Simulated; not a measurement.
# SbAs under changes of volume

One of the cells (26.599 Å³/atom); the others are scaled copies at fixed shape and fractional positions:

```
Sb As
1.0
     2.03271    1.17359    3.71659
    -2.03271    1.17359    3.71659
     0.00000   -2.34718    3.71659
Sb As
1 1
Direct
  0.77090 0.77090 0.77090
  0.22910 0.22910 0.22910
```

The cell is a database's computed one.

| Item | Value |
| --- | --- |
| Program | unnamed code |
| Functional | PBE |
| Potentials or basis | built-in PAW |
| Cutoff | 420 eV (not typed: the program's choice for these potentials) |
| k mesh | 8 × 8 × 8 |
| Occupations | fermi-dirac, width 0.05 eV |
| Spin | no spin polarisation |

```tsv
volume (Å³/atom)	energy over the lowest point (meV/atom)	pressure (GPa)	largest force (eV/Å)
25.003	34.44	5.6	0.574
25.535	18.52	4.0	0.425
26.067	7.80	2.5	0.288
26.599	1.78	1.1	0.162
27.131	0.00	-0.1	0.045
27.663	2.04	-1.2	0.064
28.194	?	?	?
```

Q: What does the run at 28.194 Å³/atom give?

A: Energy over the lowest point 7.51 meV/atom; pressure -2.1 GPa; largest force 0.166 eV/Å.

Worked out: A Birch-Murnaghan fit of order 3 (a polynomial in V^(-2/3)) to the other rows has its minimum at 27.10 Å³/atom with B0 = V·E''(V) = 59 GPa and B' = 4.2 at fixed shape and positions, which overstates the stiffness. It gives 7.53 meV/atom at 28.194 Å³/atom, against the run's 7.51, and -dE/dV = -2.1 GPa, against -2.1.

Energies are extrapolated to zero smearing.

Cost: 7 timed runs behind this (PBE single point; inputs of 2 atoms) needed 2.1 to 3.2 s of wall time each (median 2.4 s), on 2 threads of AMD EPYC 7B13 (Zen 3). Launch command: `dft run input.yaml --threads 2 --pin off --max-ram 5120MiB --backend cpu --events-out ev --progress --plain --runs-dir out`. The hosts were shared with other jobs. The program was a development build.
